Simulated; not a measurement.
# WTeS (TeWS-type): one cell under locks on the spin (series 2), part 3 of 4

What does it cost to force the spins of WTeS (TeWS-type) into other sizes and orders? Cell and atoms stay fixed.

DFT PBEsol+U (U_eff = 1 eV on W d), plane waves, PAW, no spin–orbit coupling unless a run says so.

**6. Total moment locked, 4.40 μB per cell**

The input, input.yaml:

```yaml
crystal:
  lattice:
    - [3.35967334, 0.0, 0.0]
    - [-1.67983667, 2.90956246, 0.0]
    - [0.0, 0.0, 23.96887969]
  atoms:
    - { symbol: S, position: [0.6666666667, 0.3333333333, 0.087087] }
    - { symbol: S, position: [0.6666666667, 0.3333333333, 0.213792] }
    - { symbol: Te, position: [0.3333333333, 0.6666666667, 0.530771] }
    - { symbol: Te, position: [0.3333333333, 0.6666666667, 0.372075] }
    - { symbol: W, position: [0.3333333333, 0.6666666667, 0.150435], spin: 2.2 }
    - { symbol: W, position: [0.6666666667, 0.3333333333, 0.451445], spin: 2.2 }
basis:
  ecutwfc: 420
  ecutrho_ratio: 4
kpoints:
  mp_grid: { grid: [6, 6, 1] }
hamiltonian:
  xc: pbesol
  hubbard:
    sites:
      - { site: 4, l: d, u_eff: 1.0, starting_ns: [{ spin: up, occupation_matrix: s4up }, { spin: down, occupation_matrix: s4down }] }
      - { site: 5, l: d, u_eff: 1.0, starting_ns: [{ spin: up, occupation_matrix: s5up }, { spin: down, occupation_matrix: s5down }] }
    occupation_matrices:
      s4up:
        matrix:
          - [0.97, 0.0, 0.0, 0.0, 0.0]
          - [0.0, 0.02008, 0.0, 0.0, -0.00855]
          - [0.0, 0.0, 0.02, 0.0, 0.0]
          - [0.0, 0.0, 0.0, 0.02, 0.0]
          - [0.0, -0.00855, 0.0, 0.0, 0.96992]
      s4down:
        matrix:
          - [0.02, 0.0, 0.0, 0.0, 0.0]
          - [0.0, 0.02, 0.0, 0.0, 0.0]
          - [0.0, 0.0, 0.02, 0.0, 0.0]
          - [0.0, 0.0, 0.0, 0.02, 0.0]
          - [0.0, 0.0, 0.0, 0.0, 0.02]
      s5up:
        matrix:
          - [0.02, 0.0, 0.0, 0.0, 0.0]
          - [0.0, 0.02059, 0.0, 0.0, 0.02374]
          - [0.0, 0.0, 0.02059, 0.02374, 0.0]
          - [0.0, 0.0, 0.02374, 0.96941, 0.0]
          - [0.0, 0.02374, 0.0, 0.0, 0.96941]
      s5down:
        matrix:
          - [0.02, 0.0, 0.0, 0.0, 0.0]
          - [0.0, 0.02, 0.0, 0.0, 0.0]
          - [0.0, 0.0, 0.02, 0.0, 0.0]
          - [0.0, 0.0, 0.0, 0.02, 0.0]
          - [0.0, 0.0, 0.0, 0.0, 0.02]
    ns_hold: { iters: 8 }
scf:
  occupations: { method: gaussian, width: 0.05 }
  lower_state_search: "off"
  max_iter: 150
output:
  forces: true
  stress: true
  eigenvalues: true
  populations: true
  hubbard: { sites: [{ site: 4, l: d }, { site: 5, l: d }] }
magnetization:
  spin_polarized: true
  initial_magnetization: 4.4
  spin_locking: { lock_magnetization: hard }
```

The typed matrices put 0.97 on the chosen orbitals and 0.02 on the others, and are held for 8 cycles. The lock stays on to the end, so the result is a constrained state.

On the command line:

```bash
> dft run input.yaml --threads 4 --pin off --max-ram 6144MiB --backend cpu --events-out ev --progress --plain --runs-dir out
```

Log:

```text
Warning: crystal.symmetry: narrowed to the stabiliser of the occupation matrices — unitary ops 6 → 2; lowered by the specified shell (site 4, l: d); largest admitted image defect 4.4e-16, smallest excluded 7.1e-1 — at a splitting's scale: the group the occupation matrices' own texture admits
Warning: output.stress: scf.convergence.dr2_threshold = 1e-7 eV (the SCF's general default) is looser than the 6e-10 eV advised for a printed stress (1e-10 eV for each atom of the cell: 6). What an SCF threshold leaves in a stress goes as its square root, and in the free energy as the threshold itself, and one threshold admits the most on a small cell: of the crystals measured, under no hybrid functional and no lock of the moments, on runs that ended without the residual-converged pass, on stresses that held no estimate of that error, the worst erred by over 100 MPa in a component at 1e-7 eV an atom and by under 5 at 1e-10. Set scf.convergence.dr2_threshold to 6e-10 eV or tighter. The threshold is an SCF's pass mark: one that does not reach it within its budget of iterations ends unconverged, or closes short of it on a stop that the run arms, and scf.convergence.dr2_threshold's page says what that costs each kind of run
Warning: RAYON_NUM_THREADS=4 ignored (pool sized by the plan → 4); use --threads N
S: projections on atomic orbitals take those of the free atom [Ne] 3s2 3p4, of charge +0.00 (hamiltonian.pseudopotentials.projection_atoms); the dataset's partial waves leave at most 1.6e-7 of an orbital's norm unspanned inside its sphere
Te: projections on atomic orbitals take those of the free atom [Kr] 4d10 5s2 5p4, of charge +0.00 (hamiltonian.pseudopotentials.projection_atoms); the dataset's partial waves leave at most 7.8e-6 of an orbital's norm unspanned inside its sphere
W: projections on atomic orbitals take those of the free atom [Kr 4d10 4f14] 5s2 5p6 5d4 6s2, of charge +0.00 (hamiltonian.pseudopotentials.projection_atoms); the dataset's partial waves leave at most 6.5e-5 of an orbital's norm unspanned inside its sphere
Engine: dft, aarch64-unknown-linux-gnu
Pseudopotentials: kind: paw
Pseudopotential: S, paw, valence charge 6, recommended cutoff 420 eV (normal), S.paw
Pseudopotential: Te, paw, valence charge 16, recommended cutoff 420 eV (normal), Te.paw
Pseudopotential: W, paw, valence charge 14, recommended cutoff 420 eV (normal), W.paw
Functional definition: PBEsol
  exchange = pbesol_x
  correlation = pbesol_c
Crystal: 6 atoms, lattice volume = 234.300 Å³
Basis set: ecut = 420 eV, 4617 PW (Γ), exchange–correlation on 48×48×324 points (8 copies of the dense FFT grid, shifted against one another)
Bands: 46, of which v1, the nominal top of the filled ones, is band 36 counted from 1 (35 counted from 0)
Symmetry: 2 space group operations
k-points: 13 of 36 (time reversal used)
Non-local potential: S, projectors of the file, l = 0: 2, l = 1: 2, l = 2: 2
Non-local potential: Te, projectors of the file, l = 0: 2, l = 1: 2, l = 2: 2, l = 3: 2
Non-local potential: W, projectors of the file, l = 0: 3, l = 1: 2, l = 2: 2, l = 3: 1
PAW form: soft (Blöchl's): semilocal exchange-correlation on the pseudo side does not see the compensation charge
PAW frozen core: S, regenerated for the run's functional, and the local potential with it (the file was generated under x = pbe(κ = 0.804, μ = 0.2195149727645171), c = pbe(β = 0.06672455060314922))
PAW frozen core: Te, regenerated for the run's functional, and the local potential with it (the file was generated under x = pbe(κ = 0.804, μ = 0.2195149727645171), c = pbe(β = 0.06672455060314922))
PAW frozen core: W, regenerated for the run's functional, and the local potential with it (the file was generated under x = pbe(κ = 0.804, μ = 0.2195149727645171), c = pbe(β = 0.06672455060314922))
PAW one-centre angular grid: S, 110 points (default); XC on 64 Gauss nodes
PAW one-centre angular grid: Te, 590 points (default); XC on 64 Gauss nodes
PAW one-centre angular grid: W, 590 points (default); XC on 64 Gauss nodes
Starting moments: Σ|m| = 4.4 μB on 2 of 6 sites
Initial wavefunctions: pseudopotential atomic-orbital guess
Functional: x = pbesol(κ = 0.804, μ = 0.12345679012345678), c = pbesol(β = 0.046)
SCF iter   1: F=—  HF=-36080.713369 eV  |F-HF|=—  |Δ(HF+E_count)|=         —  Δρ=2.96e-2 (↑2.96e-2 ↓2.63e-2)  dr2=5.15e0  dr2_m=1.23e0  M=4.400 μB ∫|m|=4.424 μB  β_m=0.30  ethr=3.10e-3  ⟨swp⟩=11.5  Hψ=5815  notcnv=0
preconditioner: auto → none  [metal: Δε(μ)=0.001 eV  Ē_g=8.201 eV  σ=0.050 eV  W_gap=0.01  n_scr=46 (ndim 8)  ℏωp=14.6 eV  f_vac=0.415  D(μ)=11.04/eV (n_scr^D=112)  sad-step TF]
SCF iter   2: F=—  HF=-36080.560730 eV  |F-HF|=—  |Δ(HF+E_count)|=   1.53e-1  Δρ=2.05e-2 (↑2.05e-2 ↓1.84e-2)  dr2=8.81e0  dr2_m=6.20e-1  M=4.400 μB ∫|m|=4.420 μB  β_m=0.48  ethr=3.10e-3  ⟨swp⟩=2.0  Hψ=1573  notcnv=0  defer=65
preconditioner: auto → Resta (q_TF=auto, 2.241 Å⁻¹)  ε∞=4.2  [insulator: Δε(μ)=0.061 eV  Ē_g=8.155 eV  σ=0.050 eV  W_gap=0.61  n_scr=46 (ndim 8)  ℏωp=14.6 eV  f_vac=0.414  D(μ)=5.32/eV (n_scr^D=14)  ε∞_Penn≈4.2  vacuum switching on, ρ_ref=4.8e-3 e/Å³]
spin=Collinear: Resta preconditioning applied to the charge; magnetization (m = ρ↑ − ρ↓) channel mixes plain (no charge-response kernel on spin).
SCF iter   3: F=—  HF=-36090.166969 eV  |F-HF|=—  |Δ(HF+E_count)|=    9.61e0  Δρ=4.23e-2 (↑4.23e-2 ↓3.36e-2)  dr2=4.83e2  dr2_m=6.40e-1  M=4.400 μB ∫|m|=4.401 μB  β_m=0.12  ethr=3.10e-3  ⟨swp⟩=5.2  Hψ=3341  notcnv=0  defer=89  recentre
SCF iter   4: F=—  HF=-36080.614080 eV  |F-HF|=—  |Δ(HF+E_count)|=    9.55e0  Δρ=1.73e-2 (↑1.73e-2 ↓1.37e-2)  dr2=7.91e0  dr2_m=3.59e-1  M=4.400 μB ∫|m|=4.463 μB  β_m=0.16  ethr=3.10e-3  ⟨swp⟩=4.1  Hψ=2026  notcnv=0  defer=58
SCF iter   5: F=—  HF=-36080.541450 eV  |F-HF|=—  |Δ(HF+E_count)|=   7.26e-2  Δρ=9.56e-3 (↑9.56e-3 ↓8.50e-3)  dr2=2.57e0  dr2_m=1.22e-1  M=4.400 μB ∫|m|=4.451 μB  β_m=0.24  ethr=3.10e-3  ⟨swp⟩=1.7  Hψ=1507  notcnv=0  defer=78
SCF iter   6: F=—  HF=-36080.489702 eV  |F-HF|=—  |Δ(HF+E_count)|=   5.17e-2  Δρ=2.88e-3 (↑2.42e-3 ↓2.88e-3)  dr2=3.88e-1  dr2_m=7.25e-3  M=4.400 μB ∫|m|=4.451 μB  β_m=0.25  ethr=3.10e-3  ⟨swp⟩=2.0  Hψ=1416  notcnv=0  defer=70
SCF iter   7: F=—  HF=-36080.525094 eV  |F-HF|=—  |Δ(HF+E_count)|=   3.54e-2  Δρ=8.25e-3 (↑8.25e-3 ↓2.81e-3)  dr2=7.83e0  dr2_m=2.23e-2  M=4.400 μB ∫|m|=4.436 μB  β_m=0.63  ethr=5.39e-4  ⟨swp⟩=2.5  Hψ=1700  notcnv=0  defer=72  recentre
SCF iter   8: F=—  HF=-36080.542274 eV  |F-HF|=—  |Δ(HF+E_count)|=   1.72e-2  Δρ=3.64e-3 (↑3.64e-3 ↓2.10e-3)  dr2=2.29e0  dr2_m=4.02e-3  M=4.400 μB ∫|m|=4.466 μB  β_m=0.55  ethr=5.39e-4  ⟨swp⟩=2.3  Hψ=1517  notcnv=0  defer=77
SCF iter   9: F=—  HF=-36080.508450 eV  |F-HF|=—  |Δ(HF+E_count)|=   3.38e-2  Δρ=3.00e-3 (↑3.00e-3 ↓1.74e-3)  dr2=1.49e0  dr2_m=2.56e-3  M=4.400 μB ∫|m|=4.464 μB  β_m=0.55  ethr=5.39e-4  ⟨swp⟩=1.1  Hψ=1243  notcnv=0  defer=75
Mixer restart at iter 9: flushing history
[... 12 lines left out ...]
SCF iter  22: F=—  HF=-36081.975556 eV  |F-HF|=—  |Δ(HF+E_count)|=   6.65e-5  Δρ=1.07e-4 (↑1.07e-4 ↓6.67e-5)  dr2=8.86e-4  dr2_m=5.28e-6  M=4.400 μB ∫|m|=4.469 μB  β_m=0.65  ethr=5.44e-7  ⟨swp⟩=2.1  Hψ=1593  notcnv=0  defer=69
SCF iter  23: F=—  HF=-36081.975536 eV  |F-HF|=—  |Δ(HF+E_count)|=   2.02e-5  Δρ=4.64e-5 (↑4.64e-5 ↓2.55e-5)  dr2=2.77e-5  dr2_m=9.84e-7  M=4.400 μB ∫|m|=4.470 μB  β_m=0.56  ethr=5.44e-7  ⟨swp⟩=1.8  Hψ=1226  notcnv=0  defer=69
SCF iter  24: F=—  HF=-36081.975558 eV  |F-HF|=—  |Δ(HF+E_count)|=   2.26e-5  Δρ=2.87e-5 (↑2.87e-5 ↓1.49e-5)  dr2=1.46e-5  dr2_m=7.18e-7  M=4.400 μB ∫|m|=4.470 μB  β_m=0.72  ethr=3.85e-8  ⟨swp⟩=2.0  Hψ=1515  notcnv=0  defer=69
SCF iter  25: F=—  HF=-36081.975559 eV  |F-HF|=—  |Δ(HF+E_count)|=   6.37e-7  Δρ=1.48e-5 (↑1.48e-5 ↓6.04e-6)  dr2=5.43e-6  dr2_m=1.49e-7  M=4.400 μB ∫|m|=4.470 μB  β_m=0.65  ethr=2.03e-8  ⟨swp⟩=1.5  Hψ=1208  notcnv=0  defer=69
SCF iter  26: F=—  HF=-36081.975559 eV  |F-HF|=—  |Δ(HF+E_count)|=   4.55e-8  Δρ=9.48e-6 (↑9.48e-6 ↓2.29e-6)  dr2=7.46e-6  dr2_m=5.61e-8  M=4.400 μB ∫|m|=4.470 μB  β_m=0.50  ethr=7.54e-9  ⟨swp⟩=1.5  Hψ=1198  notcnv=0  defer=69
SCF iter  27: F=—  HF=-36081.975559 eV  |F-HF|=—  |Δ(HF+E_count)|=   9.66e-8  Δρ=2.83e-6 (↑2.83e-6 ↓1.30e-6)  dr2=1.09e-7  dr2_m=3.89e-9  M=4.400 μB ∫|m|=4.470 μB  β_m=0.50  ethr=7.54e-9  ⟨swp⟩=1.1  Hψ=1134  notcnv=0  defer=69
SCF iter  28: F=—  HF=-36081.975559 eV  |F-HF|=—  |Δ(HF+E_count)|=   1.77e-8  Δρ=1.85e-6 (↑1.85e-6 ↓6.93e-7)  dr2=1.93e-7  dr2_m=1.96e-9  M=4.400 μB ∫|m|=4.470 μB  β_m=0.50  ethr=1.39e-10  ⟨swp⟩=15.2  Hψ=4960  notcnv=0
iter 29 met the thresholds in force, and the SCF goes on: an eigenvalue changes by 1.55 meV, over its tolerance of 0.50 meV (output.eigenvalues, Limitations)
SCF iter  29: F=-36081.975559 eV  HF=-36081.975559 eV  |F-HF|=4.67e-8  |Δ(HF+E_count)|=  9.46e-11  Δρ=8.58e-7 (↑8.58e-7 ↓5.19e-7)  dr2=4.94e-8  dr2_m=4.99e-10  M=4.400 μB ∫|m|=4.470 μB  β_m=0.45  ethr=1.39e-10  ⟨swp⟩=2.4  Hψ=2977  notcnv=0
SCF iter  30: F=-36081.975559 eV  HF=-36081.975559 eV  |F-HF|=4.07e-9  |Δ(HF+E_count)|=  7.42e-10  Δρ=3.00e-7 (↑3.00e-7 ↓2.01e-7)  dr2=4.95e-9  dr2_m=7.56e-11  M=4.400 μB ∫|m|=4.470 μB  ethr=6.87e-11  ⟨swp⟩=2.8  Hψ=2951  notcnv=0
WARN: hamiltonian.hubbard: on 2 of 4 specified blocks the occupation matrix of this SCF's result fails the test of the specified filling. At site 4 ↑ (sites count from 0 in the list of atoms of the cell that this SCF solves) the least filled combination of the orbitals specified full has occupation 0.745, and the fullest combination of the orbitals specified empty has occupation 0.745; the filling counts as kept where the first is at least 0.75 and exceeds the second by more than 0.25. The same holds at site 5 ↑. The state of this SCF's result may not hold the specified filling, though these bounds can also misjudge a state that does. This warning does not say which state is lower in energy, or whether the specified filling is a self-consistent state at all; see hamiltonian.hubbard.sites[].starting_ns, Limitations, and scf.initial_density.shell_occupations in the input reference
SCF 1 converged in 30 iterations: F = -36081.975559 eV  dr2 = 4.95e-9
SCF converged after 30 iterations
Stability checked in part: among states of this total moment the steps that led to this state did not find it unstable. No probe was made; neither looks for a lower state of another moment (fixed_total_moment; see scf.lower_state_search)
an eigenvalue changed by more than its tolerance at an iteration that met the thresholds in force, so the SCF went on 1 time: the last check found none over its tolerance
Magnetization: 4.4000 μB (38.2000 up, 33.8000 down)
Absolute magnetization: 4.4707 μB (∫|ρ↑−ρ↓|, with the PAW one-centre terms)
Spin contamination: 0.0320 ħ² per cell (⟨S²⟩ above its minimum at these occupations)
Per-site moments (μB) at R_I (Å): [(0.0344216126856082, 1.0161197102905077), (0.03947461724763795, 1.0161745623636196), (0.14390206379168766, 1.1204232394515925), (0.15179909809362252, 1.1207278121036985), (1.2287281502935312, 1.0161197102905077), (1.2339606344997909, 1.1204232394515925)]
Free energy (F): -36081.975559 eV
Harris-Foulkes:  -36081.975559 eV  (|F-HF|=4.07e-9)
Internal energy: -36081.969304 eV  (E = F + TS)
E sigma→0 (E₀):  -36081.972431 eV
Entropy (-TS):   -0.006255 eV (-1.043 meV/atom)
Fermi energy:    4.819263 (↑ 5.892742, ↓ 3.745784) eV
--- Per-component energies (eV) ---
  E_band       = -1359.225159
  E_kinetic    = 1484.677593
  E_local      = -46782.496318  (includes V_loc(G=0)·N_el)
  E_nonlocal   = -547.599824
  E_hartree    = 23188.425820
  E_xc         = -970.466603
  E_vxc        = -861.728319  (∫ρ·V_xc dr)
  E_hubbard    = 2.031361  (on-site DFT+U / exact-exchange correction)
  E_vhub       = -0.920524  (the Hubbard potential's part of the band-sum identity)
  E_paw        = -27212.356310  (= ΣΔE_a)
  E_vpaw       = -1028.012246  (= ΣTr[D̂ρ^β])
  E_aug_tail   = -0.000482  (compensation charges beyond the density's cutoff)
  E_ewald      = 14754.498346
  E_core_change = 1.317113  (= ΣΔE_core)
  E_smearing   = -0.006255  (= −TS)
  E_closure    = -0.000000  (closes the sum)
  Σ components = -36081.975559   (vs F -36081.975559, Δ=0.00e0)
--- Specified on-site occupations, and those of the state reported ---
  electrons in the specified blocks: 4.2000 specified, 9.9665 found
  site 5 (l=d) ↑: largest change of an orbital's occupation 0.8364; electrons 2.0000 specified, 3.4422 found; spectral distance 1.0695
  site 4 (l=d) ↑: largest change of an orbital's occupation 0.7249; electrons 2.0000 specified, 3.2855 found; spectral distance 0.9821
  site 5 (l=d) ↓: largest change of an orbital's occupation 0.4473; electrons 0.1000 specified, 1.7945 found; spectral distance 0.7833
  site 4 (l=d) ↓: largest change of an orbital's occupation 0.3847; electrons 0.1000 specified, 1.4443 found; spectral distance 0.6426
--- Forces (eV/Å), atoms counted from 1 ---
  atom   1  S      0.00000000    -0.00000044     0.33626789
  atom   2  S      0.00000000    -0.00000080    -0.10608565
  atom   3  Te     0.00000000     0.00000118     1.26372613
  atom   4  Te     0.00000000    -0.00000046    -1.28126353
  atom   5  W      0.00000000     0.00000038    -0.15319297
  atom   6  W      0.00000000    -0.00000047    -0.05948446
  max |Σ_I F_I| component: 3.26e-5 eV/Å
--- Stress (GPa, compression-positive) ---
        2.536964       0.000000       0.000000
        0.000000       2.536958       0.000001
        0.000000       0.000001       2.468172
  P = ⅓ Tr σ = 2.5140 GPa (25.140 kbar)
--- Band table (eV; the first three rows and the last of 26) ---
  k-point 0 ↑: bands = ["-70.0743", "-69.5055", "-34.4608", "-34.3815", "-34.3815", "-33.8971", "-33.8872", "-33.8872", "-32.5076", "-32.5076", "-32.4963", "-32.4963", "-32.4307", "-32.4307", "-32.4240", "-32.4178", "-32.4169", "-32.4169", "-10.3427", "-9.5990", "-8.6307", "-8.5017", "-2.3876", "-2.1141", "0.4673", "0.4673", "1.3076", "1.9493", "1.9493", "2.0938", "2.0938", "2.2554", "2.7481", "3.4942", "3.4942", "3.7910", "6.3885", "6.3885", "6.5292", "6.5292", "7.7472", "7.7472", "7.8846", "7.8846", "7.9266", "8.4680"]
  k-point 1 ↑: bands = ["-70.0721", "-69.5033", "-34.4525", "-34.4310", "-34.3932", "-33.9322", "-33.9014", "-33.8997", "-32.5033", "-32.4990", "-32.4985", "-32.4890", "-32.4316", "-32.4259", "-32.4250", "-32.4146", "-32.4136", "-32.4122", "-9.9814", "-9.1201", "-8.5080", "-8.1745", "-1.8669", "-1.6344", "-0.3262", "0.8608", "0.8761", "1.1534", "1.1668", "1.4612", "2.4463", "2.5440", "2.8144", "2.9352", "3.0903", "3.2907", "5.8418", "6.1067", "6.1659", "6.3017", "6.6722", "7.0168", "7.0540", "8.0037", "8.9511", "9.4087"]
  k-point 2 ↑: bands = ["-70.0682", "-69.4994", "-34.5282", "-34.4358", "-34.4165", "-34.0211", "-33.9244", "-33.9100", "-32.5071", "-32.4970", "-32.4805", "-32.4739", "-32.4357", "-32.4333", "-32.4112", "-32.4103", "-32.3999", "-32.3991", "-9.1603", "-8.2548", "-7.8491", "-7.3020", "-1.7805", "-1.1682", "-0.6165", "-0.2684", "-0.2585", "-0.1204", "0.7433", "1.7418", "1.9662", "2.0832", "2.1330", "2.3630", "2.4677", "3.5521", "5.1054", "5.6683", "5.8962", "6.0042", "6.8676", "7.2323", "7.9630", "8.1601", "8.9774", "9.8875"]
  k-point 12 ↓: bands = ["-69.3554", "-68.8843", "-33.5593", "-33.5525", "-33.4618", "-33.2279", "-33.1898", "-33.1162", "-32.4570", "-32.4459", "-32.4317", "-32.4275", "-32.4054", "-32.4047", "-32.3750", "-32.3591", "-32.3448", "-32.3229", "-8.5312", "-7.9944", "-6.6485", "-6.4443", "-1.3219", "-1.2644", "-0.6167", "-0.5972", "0.2196", "0.8446", "0.9897", "1.3595", "1.4243", "1.9731", "2.4323", "2.5357", "4.3005", "4.4112", "6.5909", "6.9345", "7.1982", "7.6793", "7.7893", "7.8977", "8.5369", "8.8382", "9.0572", "10.2402"]
Occupation matrices written to <dir>
--- Löwdin populations: 6 sites ---
  site symbol       q [e]    m [muB]
     0      S      6.2096     0.0377
     1      S      6.2393     0.0467
     2     Te     15.8916     0.2786
     3     Te     15.8672     0.2909
     4      W     13.3615     1.9027
     5      W     13.9134     1.7082
  spilling = 0.007187 (of n_electrons = 72.000000)
--- Occupation matrices: 2 shells (run DFT+U table (all-electron-ortho-atomic); ε = 1.39e-3) ---
  W4 d_5D: site group C3v (3m)
  W4 d_5D up     Tr n = 3.2855  λ = 0.456 0.456 0.745 0.745 0.883  [2× xz 0.50 E(1.00) | 2× x2-y2 0.50 E(1.00) | z2 1.00 A1(1.00)]
  W4 d_5D dn     Tr n = 1.4443  λ = 0.145 0.245 0.245 0.405 0.405  [z2 1.00 A1(1.00) | 2× x2-y2 0.50 E(1.00) | 2× xz 0.50 E(1.00)]
  specified occupation → W4 d_5D up: matrix, ‖Δ‖_F = 0.9822, Tr Δ = -1.2855, displaced = 0.9550, d_λ = 0.9821; orbital distance = 0.7075
  specified occupation → W4 d_5D dn: matrix, ‖Δ‖_F = 0.6426, Tr Δ = -1.3443, displaced = 0.6722, d_λ = 0.6426; orbital distance = 0.0000
  W5 d_5D: site group C3v (3m)
  W5 d_5D up     Tr n = 3.4422  λ = 0.546 0.546 0.747 0.747 0.856  [2× yz 0.50 E(1.00) | 2× x2-y2 0.50 E(1.00) | z2 1.00 A1(1.00)]
  W5 d_5D dn     Tr n = 1.7945  λ = 0.281 0.281 0.297 0.467 0.467  [2× x2-y2 0.50 E(1.00) | z2 1.00 A1(1.00) | 2× xz 0.50 E(1.00)]
  specified occupation → W5 d_5D up: matrix, ‖Δ‖_F = 1.1629, Tr Δ = -1.4422, displaced = 1.1672, d_λ = 1.0695; orbital distance = 1.2260
  specified occupation → W5 d_5D dn: matrix, ‖Δ‖_F = 0.7833, Tr Δ = -1.6945, displaced = 0.8472, d_λ = 0.7833; orbital distance = 0.0000
  Tr n, λ and their labels are of the run-group-symmetrised matrices; stabiliser: 6 of 12 elements of G0×{1,Θ} (closed), max defect 5.3e-6 at τ = 3.0e-4
```

Wall time 18 s (4 threads of Arm Neoverse V2, shared host); peak memory 0.75 GiB.

Result: no gap, pressure 2.5 GPa, moments in spheres Te 0.14, 0.15; W 1.23 μB, largest force component 1.28 eV/Å, 2 symmetry operations imposed. The program reports that the typed filling wasn't kept.

The shells' filling, with natural orbitals sorted by occupation:

```
        shell  channel  electrons  over 0.8  0.2 to 0.8  under 0.2
W 5d (atom 5)       up       3.29         1           4          0
W 5d (atom 5)     down       1.44         0           4          1
W 5d (atom 6)       up       3.44         1           4          0
W 5d (atom 6)     down       1.79         0           5          0
```

(Part 3 of 4 ends here.)
